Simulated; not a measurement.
**Relativity in ZrZn**

```yaml
crystal:
  lattice:
    - [3.33600, 0.00000, 0.00000]
    - [0.00000, 3.33600, 0.00000]
    - [0.00000, 0.00000, 3.33600]
  atoms:
    - { symbol: Zr, position: [0.50000, 0.50000, 0.50000] }
    - { symbol: Zn, position: [0.00000, 0.00000, 0.00000] }
```

Atom numbers follow the list: Zr1, Zn2.

The cell is COD entry 1540230, as deposited and not checked against the literature; nothing was relaxed.

One fixed cell is solved with PBE by LAPW (all electrons) under different relativistic treatments. Pressure is positive in compression.

Sampling and basis: a Γ-centred 10×10×10 k mesh, Fermi–Dirac smearing of 0.08 eV, basis error target 0.5 meV/atom, no spin polarisation.

```json
{"setting": "scalar-relativistic", "P (GPa)": "0.26"}
{"setting": "non-relativistic", "P (GPa)": "?"}
{"setting": "with spin–orbit coupling", "P (GPa)": "0.24"}
{"setting": "scalar-relativistic, inner shells corrected to Dirac", "P (GPa)": "0.26"}
```

(1) Give the missing entry: row "non-relativistic", column "P (GPa)".

Results:

(1) 2.05.

Time and hardware: 4 timed runs behind this (inputs of 2 atoms) took 16 s to 4.1 min of wall time each, on one thread of Arm Neoverse V1 or Intel Xeon Platinum 8581C (Emerald Rapids). The hosts were shared, and the program was a development build.
